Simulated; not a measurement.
CsHgF3 (started from an entry of an open crystallographic database), relaxed with r2SCAN: it is cubic, Pm-3m (No. 221); a = 4.585 Å in the conventional setting, 19.28 Å³ an atom. Around Cs lie 12 F at 3.24 Å; around Hg lie 6 F at 2.29 Å; around F lie 2 Hg at 2.29 Å and 4 Cs at 3.24 Å. The primitive cell holds 5 atoms in 96.41 Å³. No spin polarisation and no zero-point or thermal motion.

Computed values: HSE06 (4×4×4) gives a least gap of 2.43 eV and a least direct gap of 4.85 eV. In PBE's bands the lowest conduction level rises by 0.054 eV from Γ to the point 0.0685 1/Å along Γ–X; the direct gap at Γ is 2.76 eV. PBEsol's static dielectric constant, on its own cell, is 15.3. r2SCAN's ε∞ is 2.95.

Task: At what wavelength does absorption set in by HSE06, excitons left aside?

Result: λ = 1239.84 eV nm/E: 510 nm for the least gap, where it needs phonons and is weak, and 256 nm for direct transitions.

Task: Estimate the electron mass at Γ from the rise of PBE's conduction level.

Result: A parabola gives m*/mₑ = (ħ²/2mₑ) k²/ΔE = 3.810 × 0.0685²/0.054 = 0.331. The band flattens away from Γ; with E(1 + E/E_g) = ħ²k²/2m* the mass at the edge is 0.331/(1 + 0.054/2.76) = 0.325 (1/E_g is only a rough value for the bending). It is PBE's mass, and a gap that is too small makes it too light.

Task: With that mass, what binding energy and radius does a hydrogenic donor have?

Result: E_D = 13.606 eV × m*/ε⁰² = 13.606 × 0.325/15.3² = 19 meV; a_D = 0.529 Å × ε⁰/m* = 25 Å. That spans several cells, as the model needs; central-cell and polaron corrections are left out.

Task: What refractive index and reflectivity at normal incidence follow, below the gap and above the phonons?

Result: n = √2.95 = 1.718; R = ((n − 1)/(n + 1))² = (0.718/2.718)² = 7.0 % a face.

Spin-orbit coupling is left out; in compounds of Pb, Bi, Tl or Hg it can lower a gap by up to about 1 eV, split its edges or invert the bands.

The meshes of the hybrids are coarse, so their gaps aren't converged to the digits shown.

Timing: 7 of the runs behind this took 1.4 to 62 s of wall time each (median 7.1 s), on 2 threads (processor not recorded). Among them: PBE band structure (5 atoms), 2.3 s; PBE relaxation (5 atoms), 5.6 s; PBEsol relaxation (5 atoms), 7.1 s; r2SCAN relaxation (5 atoms), 13 s; PBEsol phonon run, 62 s. Launch command: `dft run input.yaml --threads 2 --pin off --max-ram 18432MiB --backend cpu --events-out ev --progress --plain --runs-dir out`. This isn't a like-for-like benchmark. The program was a development build.
